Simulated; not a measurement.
Li2S with potassium replacing Li: field gradients at two levels of theory

Cell: a supercell of Li2S (antifluorite type, Fm-3m) built from an entry of the Crystallography Open Database (COD), with the ions relaxed around the defect (PBE).

Space group F-43m (No. 216); a = 11.3780 Å.

| site | Wyckoff | site symmetry | x | y | z |
| --- | --- | --- | --- | --- | --- |
| K | 4a | -43m | 0.5000 | 0.0000 | 0.5000 |
| Li2 | 24g | 2.mm | 0.7500 | 0.0030 | 0.7500 |
| Li8 | 4b | -43m | 0.0000 | 0.5000 | 0.0000 |
| Li9 | 4d | -43m | 0.7500 | 0.7500 | 0.7500 |
| Li10 | 24f | 2.mm | 0.0000 | 0.7434 | 0.0000 |
| Li16 | 4c | -43m | 0.2500 | 0.2500 | 0.2500 |
| S17 | 16e | .3m | 0.3643 | 0.1357 | 0.3643 |
| S20 | 16e | .3m | 0.8747 | 0.8747 | 0.6253 |

One atom of each set is listed; the run and its k-mesh use a cell of 24 atoms with edges of 8.05, 8.05, 8.05 Å.

First run. Level of theory: DFT, PBE, plane waves and PAW, scalar-relativistic, 420 eV cutoff, Γ-centred 3×3×3 k-points, Fermi–Dirac smearing 0.01 eV.

```tsv
site	V_zz (10²¹ V/m²)	η
K	0.00	–
Li2	0.043	0.67
Li10	0.064	0.56
S17	-5.39	0.00
S20	0.32	0.00
```

Second run. The same atoms and settings, except that the functional is r2SCAN and the cutoff is 500 eV.

(1) What does the second run give?

Answers

(1) 

| site | V_zz | η | change of V_zz |
| --- | --- | --- | --- |
| K | 0.00 | – | 0.00 |
| Li2 | 0.042 | 0.68 | 0.00 |
| Li10 | 0.066 | 0.54 | 0.00 |
| S17 | -5.41 | 0.00 | -0.02 |
| S20 | 0.31 | 0.00 | -0.01 |

No V_zz moves by more than 0.02. Other sites without a gradient aren't listed.

The defect repeats with the cell of 24 atoms, so it feels its images: sites between two images don't show the values beside a lone defect, and zeros or small values of η there can come from the images' arrangement. The relaxation keeps the site symmetry -43m of the start, so the impurity can't leave its site; a start off the site could end lower. With these PAW files V_zz is typically within 2 to 3 % of all-electron values, but misses above 10 % occur on Li.

Of two timed runs behind this (inputs of 24 atoms), the shorter took 34 s of wall time and the longer 36 s, on one thread of Arm Neoverse V2. Launch command: `dft run input.yaml --threads 1 --pin off --max-ram 2560MiB --backend cpu --events-out ev --progress --plain --runs-dir out`. The hosts were shared, and the program was a development build.
